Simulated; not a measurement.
CoCN: relaxation of cell and atoms with RPBE

Crystal: CoCN.

```
Co N C
1.0
     1.40199    0.80944    3.60704
    -1.40199    0.80944    3.60704
     0.00000   -1.61888    3.60704
Co N C
1 1 1
Direct
  0.00250 0.00250 0.00250
  0.56183 0.56183 0.56183
  0.44488 0.44488 0.44488
```

The cell comes from a database or a generator and needn't be the stable form of this composition.

```yaml
Program: an electronic-structure code
Task: relaxation of cell and atoms
Functional: RPBE
Potentials_or_basis: built-in PAW
Cutoff: "420 eV (not typed: the program's choice for these potentials)"
k_mesh: 11 × 11 × 11
Occupations: fermi-dirac, width 0.05 eV
Spin: collinear spin, ferromagnetic start
Starting_moments: "[2.0, 0.0, 0.0] μB"
```

```
Relaxed volume                         : 8.36 Å³/atom
Relaxed cell                           : a = 3.970 Å, b = 3.970 Å, c = 3.970 Å, α = 41.76°, β = 41.76°, γ = 41.76°
Space group after relaxing (to 0.05 Å) : R3m (No. 160)
Energy gained by relaxing              : 2.4 meV/atom
Ionic steps                            : 9
Pressure after relaxing                : 0.0 GPa
Band gap on the k mesh                 : none (metal or under the smearing width)
Net moment                             : 0.00 μB per cell
Absolute moment                        : 0.00 μB per cell
```

The path:
| step | energy change (eV) | largest force (eV/Å) | volume (Å³) |
| --- | --- | --- | --- |
| 1 | 0.0000 | 0.1216 | 24.56 |
| 2 | -0.0042 | 0.0595 | 24.81 |
| 3 | -0.0051 | 0.0662 | 25.04 |
| 4 | -0.0051 | 0.0256 | 25.06 |
| 5 | -0.0051 | 0.0005 | 25.06 |
| 6 | -0.0070 | 0.0005 | 25.06 |
| 7 | -0.0070 | 0.0029 | 25.08 |
| 8 | -0.0070 | 0.0003 | 25.08 |
| 9 | -0.0071 | 0.0003 | 25.08 |

Final structure:
```
Co N C
1.0
     1.41473    0.81680    3.61787
    -1.41473    0.81680    3.61787
     0.00000   -1.63359    3.61787
Co N C
1 1 1
Direct
  0.00265 0.00265 0.00265
  0.56171 0.56171 0.56171
  0.44486 0.44486 0.44486
```

Levels at points of the mesh, in eV from the Fermi level:
Spin up:
| k point | band 10 | band 11 | band 12 | band 13 | band 14 | band 15 | band 16 | band 17 |
| --- | --- | --- | --- | --- | --- | --- | --- | --- |
| (0.00, 0.00, 0.00) | -2.24 | -2.24 | -1.41 | -1.36 | -1.36 | 6.36 | 6.36 | 10.04 |
Spin down:
| k point | band 9 | band 10 | band 11 | band 12 | band 13 | band 14 | band 15 | band 16 | band 17 | band 18 |
| --- | --- | --- | --- | --- | --- | --- | --- | --- | --- | --- |
| (0.00, 0.00, 0.00) | -3.36 | -2.24 | -2.24 | -1.41 | -1.36 | -1.36 | 6.36 | 6.36 | 10.04 | 10.86 |

Wall time 3.2 min on 2 threads of Intel(R) Xeon(R) Processor @ 2.50GHz (Skylake/Cascade Lake), on a shared host, peak memory 0.49 GiB.

Caveat: the starting moments collapsed, and a magnetic state may lie lower; the plane-wave basis is chosen anew once the cell has moved, so the energies of steps on either side of that aren't comparable; the pressure holds a Pulay correction of +0.6 GPa for the finite cutoff; the PAW data sets come from PBE, with cores solved anew for the run's functional, which leaves a small shift of forces and pressure; the starting moments weren't kept. With open d or f shells a metallic result of RPBE can be an artefact of self-interaction; +U or a hybrid may open a gap.
